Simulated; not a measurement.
## Settings and field gradients in GaAsO4

Cell: a measured structure from the Crystallography Open Database (COD), taken as it stands.

```cif
data_structure
_symmetry_space_group_name_H-M 'P 1'
_symmetry_Int_Tables_number 1
_cell_length_a 5.0170
_cell_length_b 5.0170
_cell_length_c 11.4010
_cell_angle_alpha 90.000
_cell_angle_beta 90.000
_cell_angle_gamma 120.000
_cell_volume 248.52
loop_
_atom_site_label
_atom_site_type_symbol
_atom_site_fract_x
_atom_site_fract_y
_atom_site_fract_z
_atom_site_occupancy
Ga1 Ga 0.45260 0.00000 0.33333 1
Ga2 Ga 0.00000 0.45260 0.66667 1
Ga3 Ga 0.54740 0.54740 0.00000 1
As4 As 0.45160 0.00000 0.83333 1
As5 As 0.00000 0.45160 0.16667 1
As6 As 0.54840 0.54840 0.50000 1
O7 O 0.40100 0.31500 0.38440 1
O8 O 0.68500 0.08600 0.71773 1
O9 O 0.91400 0.59900 0.05107 1
O10 O 0.31500 0.40100 0.61560 1
O11 O 0.08600 0.68500 0.28227 1
O12 O 0.59900 0.91400 0.94893 1
O13 O 0.40000 0.29100 0.87240 1
O14 O 0.70900 0.10900 0.20573 1
O15 O 0.89100 0.60000 0.53907 1
O16 O 0.29100 0.40000 0.12760 1
O17 O 0.10900 0.70900 0.79427 1
O18 O 0.60000 0.89100 0.46093 1
```

Atoms are numbered from 1 in the order listed; like atoms form one site, named after its first atom.

Reference run. Level of theory: DFT, PBE, plane waves and PAW, scalar-relativistic, 420 eV cutoff, Γ-centred 5×5×2 k-points, Fermi–Dirac smearing 0.02 eV.

It gives V_zz (10²¹ V/m²) O7 13.63 (η 0.46), Ga 2.18 (η 0.85), As 0.99 (η 0.95), among others. Each of these runs changes the input as listed (caps on SCF iterations aside):

A. basis.ecutrho_ratio: not typed → 1
B. scf.eigensolver.kind: not typed → davidson; hamiltonian.dispersion: not typed → d3bj

Q: Which of these changes matter for the gradients?

A: 

```tsv
run	O7 V_zz (η)	Ga V_zz (η)	As V_zz (η)	largest change of a gradient tensor, all atoms	note
A	11.33 (0.40)	2.45 (0.87)	-1.11 (0.24)	2.47	converged; cutoff below the recommended one; on As the largest value lies along another axis
B	13.63 (0.46)	2.18 (0.85)	0.99 (0.95)	0.00	converged
```

Run A moves them most, on O7 (V_zz from 13.63 to 11.33); against its own size the tensor moves most on As among sites above 0.3 (by 0.52, V_zz from 0.99 to -1.11). Run A holds a density cutoff far too low, so its numbers aren't properties of the crystal.

On the reference run: The calculated pressure of 9 GPa (PBE) comes largely from the unrelaxed atoms: it is 2.3 GPa once they are relaxed in the same cell. The largest force is 1.1 eV/Å, so the atoms aren't at the calculated equilibrium and relaxing them would move these values.

Timing: 4 timed runs behind this (inputs of 18 atoms) took 23 to 73 s of wall time each, on one thread of Intel Xeon Platinum 8375C (Ice Lake). Launch command: `dft run input.yaml --threads 1 --pin off --max-ram 2560MiB --backend cpu --events-out ev --progress --plain --runs-dir out`. The hosts were shared with other jobs. The program was a development build.
